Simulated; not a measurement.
Input and command of a calculation (plane waves; scalar-relativistic PAW potentials unless the input names others):

```yaml
crystal:
  lattice:
    - [-2.1766824511, 2.1766824511, 4.1079668769]
    - [2.1766824511, -2.1766824511, 4.1079668769]
    - [2.1766824511, 2.1766824511, -4.1079668769]
  atoms:
    - { symbol: Pb, position: [0.0, 0.0, 0.0] }
    - { symbol: F, position: [0.242300141, 0.242300141, 0.0] }
    - { symbol: F, position: [0.757699859, 0.757699859, 0.0] }
    - { symbol: F, position: [0.5, 0.0, 0.5] }
    - { symbol: F, position: [0.0, 0.5, 0.5] }
basis:
  ecutwfc: 420
kpoints:
  mp_grid: { grid: [10, 10, 10] }
hamiltonian:
  xc: pbe
  dispersion: d3bj
scf:
  occupations: { method: gaussian, width: 0.02 }
  max_iter: 100
output:
  forces: true
  eigenvalues: true
  stress: true
accuracy: [1, 2]
```

```bash
dft run input.yaml --threads 4 --pin off --max-ram 9216MiB --backend cpu --events-out ev --progress --plain --runs-dir out
```

Q: What is wrong with this input?

A: The program refuses it, because of a value of the wrong type (accuracy: not typed → [1, 2]). Without that key it is accepted.

Abridged log:
```
Error: YAML parse error: error: line 26 column 11: expected string scalar
  --> <input>:26:11
   |
24 |   eigenvalues: true
25 |   stress: true
26 | accuracy: [1, 2]
   |           ^ expected string scalar
```